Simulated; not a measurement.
Input and command of a calculation (plane waves; scalar-relativistic PAW potentials unless the input names others):

```yaml
crystal:
  lattice:
    - [-2.458910253, 0.0, 0.0]
    - [-1.2294551265, -2.1294787447, 0.0]
    - [0.0, 0.0, 11.7943044874]
  atoms:
    - { symbol: C, position: [0.6666666667, 0.6666666667, 0.1524955287] }
    - { symbol: C, position: [1.0, 0.0, 0.7626377376] }
    - { symbol: C, position: [0.3333333333, 0.3333333333, 0.4575666332] }
    - { symbol: C, position: [0.6666666667, 0.6666666667, 0.7626872774] }
    - { symbol: C, position: [1.0, 1.0, 0.457616173] }
    - { symbol: C, position: [0.3333333333, 0.3333333333, 0.1525450686] }
basis:
  ecutwfc: 420
kpoints:
  mp_grid: { grid: [15, 15, 3] }
hamiltonian:
  xc: pbesol
scf:
  max_iter: 80
output:
  forces: true
  eigenvalues: true
  stress: true
```

```bash
dft run input.yaml --threads 2 --pin off --max-ram 5120MiB --backend cpu --events-out ev --progress --plain --runs-dir out
```

Q: What will the program do with this input?

A: The program refuses it, because of no occupation method (scf.occupations: {"method": "gaussian", "width": 0.05} → not typed). With the sound run's settings it is accepted.

Abridged log:
```
Error: YAML parse error: `scf.occupations.method` is required: fixed only where the cell keeps a band gap throughout the run, explicit beside scf.occupations.values (under evaluate: without them), else a smearing such as fermi_dirac (scf.occupations.width is optional; its entry in the input reference gives the default)
```